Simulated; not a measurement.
Write the native input for the program that does the following.

| Property | Result |
| --- | --- |
| Task | single point |
| Functional | PBEsol |
| Potentials or basis | built-in PAW earlier set |
| Cutoff | 760 eV (not typed: the program's choice for these potentials) |
| k mesh | 10 × 10 × 9 |
| Occupations | fermi-dirac, width 0.05 eV |
| Spin | no spin polarisation |

The system is B2W.

```
W B
1.0
     3.02000    0.00000    0.00000
    -1.51000    2.61540    0.00000
     0.00000    0.00000    3.05000
W B
1 2
Cartesian
  0.0000 0.0000 0.0000
  1.5100 0.8718 1.5250
  0.0000 1.7436 1.5250
```

The input as run:

input.yaml

```yaml
crystal:
  lattice:
    - [3.02, 0.0, 0.0]
    - [-1.51, 2.6153967194, 0.0]
    - [0.0, 0.0, 3.05]
  atoms:
    - { symbol: W, position: [0.0, 0.0, 0.0] }
    - { symbol: B, position: [0.6666666667, 0.3333333333, 0.5] }
    - { symbol: B, position: [0.3333333333, 0.6666666667, 0.5] }
hamiltonian:
  xc: pbesol
  pseudopotentials: { kind: paw, source: dft }
kpoints:
  mp_grid: { grid: [10, 10, 9] }
scf:
  occupations: { method: fermi_dirac, width: 0.05 }
output:
  forces: true
  stress: true
  eigenvalues: true
```

Potentials or basis: built-in PAW earlier set.

The run is started by

```console
$ dft run input.yaml --threads 2 --pin off --max-ram 5632MiB --backend cpu --events-out ev --progress --plain --runs-dir out
```

Results of the run:

```
Pressure               : 29.7 GPa
Band gap on the k mesh : none (metal or under the smearing width)
```

Caveat: the pressure on the cell as given is tens of GPa; the PAW data sets come from PBE, with cores solved anew for the run's functional, which leaves a small shift of forces and pressure.

Wall time 5.6 s on 2 threads of Intel(R) Xeon(R) Processor @ 2.50GHz (Skylake/Cascade Lake) (shared host), peak memory 0.4 GiB.
